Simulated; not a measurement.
**YbSe (Fm-3m): equation of state**

The task here is to estimate one member of a computed series from the others.

Computed with an electronic-structure code (DFT PBE+U (U_eff = 6 eV on Yb 4f), scalar-relativistic, plane waves, PAW, unless a step's input says otherwise).

These runs use a low cutoff (300 eV) and a coarse mesh on purpose, to show what cheap settings give: their numbers aren't properties of the material.

## The structure to begin with

It takes space group Fm-3m (No. 225, cubic). Conventional cell: a = 5.969 Å, b = 5.969 Å, c = 5.969 Å, α = 90.00°, β = 90.00°, γ = 90.00°. Yb (site symmetry m-3m) is surrounded by 6 Se at 2.98 Å. Around Se (site symmetry m-3m) lie 6 Yb at 2.98 Å.

Structure file:

```cif
data_structure
_symmetry_space_group_name_H-M 'Fm-3m'
_symmetry_Int_Tables_number 225
_cell_length_a 5.9695
_cell_length_b 5.9695
_cell_length_c 5.9695
_cell_angle_alpha 90.000
_cell_angle_beta 90.000
_cell_angle_gamma 90.000
_cell_volume 212.72
loop_
_atom_site_label
_atom_site_type_symbol
_atom_site_symmetry_multiplicity
_atom_site_Wyckoff_symbol
_atom_site_fract_x
_atom_site_fract_y
_atom_site_fract_z
_atom_site_occupancy
Yb1 Yb 4 a 0.00000 0.00000 0.00000 1
Se1 Se 4 b 0.50000 0.00000 0.00000 1
```

An earlier run at PBE+U (U_eff = 6 eV on Yb 4f) left this cell at 26.590 Å³/atom and 0.01 GPa (6×6×6 mesh).

Volume factors to run: 0.980, 1.020, 0.960, 1.040.

The first run:

input.yaml

```yaml
crystal:
  lattice:
    - [0.0, 2.9647126213, 2.9647126213]
    - [2.9647126213, 0.0, 2.9647126213]
    - [2.9647126213, 2.9647126213, 0.0]
  atoms:
    - { symbol: Yb, position: [0.0, 0.0, 0.0] }
    - { symbol: Se, position: [0.5, 0.5, 0.5] }
basis:
  ecutwfc: 300
  ecutrho_ratio: 4
kpoints:
  mp_grid: { grid: [6, 6, 6] }
hamiltonian:
  xc: pbe
  hubbard: { sites: [{ species: Yb, l: f, u_eff: 6.0 }] }
scf:
  occupations: { method: gaussian, width: 0.05 }
output:
  forces: true
  stress: true
  eigenvalues: true
  populations: true
  hubbard: { sites: [{ species: Yb, l: f }] }
```

Launch:

```bash
$ dft run input.yaml --threads 1 --pin off --max-ram 2560MiB --backend cpu --events-out ev --progress --plain --runs-dir out
```

Among the steps run: Scaling the volume by 0.980; Scaling the volume by 1.020; Scaling the volume by 0.960; At 1.040 of the relaxed volume.

One table of the session follows, with a row left open; its other results are not shown here.

It belongs to the step «Energy and pressure against volume». 

```
volume (Å³/atom)  energy (meV/atom)  pressure (GPa)  gap (eV)
          25.527               6.61            2.11      1.03
          26.058                  ?               ?         ?
          26.590               0.00            0.01      1.23
          27.122               2.50           -0.84      1.32
          27.654               6.36           -1.61      1.41
```

Q: Estimate the row for volume (Å³/atom) = 26.058 from the others.

Worked estimate for «energy (meV/atom)». A straight line through the neighbours (25.527, 6.61) and (26.590, 0.00) gives 6.61 + (0.00 − 6.61) × (26.058 − 25.527) / (26.590 − 25.527) = 3.31; a parabola fitted to 3 rows on both sides gives 1.37.

As computed: energy (meV/atom): 0.91; pressure (GPa): 1.00; gap (eV): 1.13. In «energy (meV/atom)» the line misses by +2.40 and the parabola by +0.46.

Limits of these values: Warnings in the runs' records: cutoff below recommended.

Timing: 5 of the runs behind this (inputs of 2 atoms) needed 3.6 to 24 s of wall time each (median 4 s), on one thread of Intel Xeon Platinum 8259CL (Skylake/Cascade Lake). The hosts were shared, and the program was a development build.
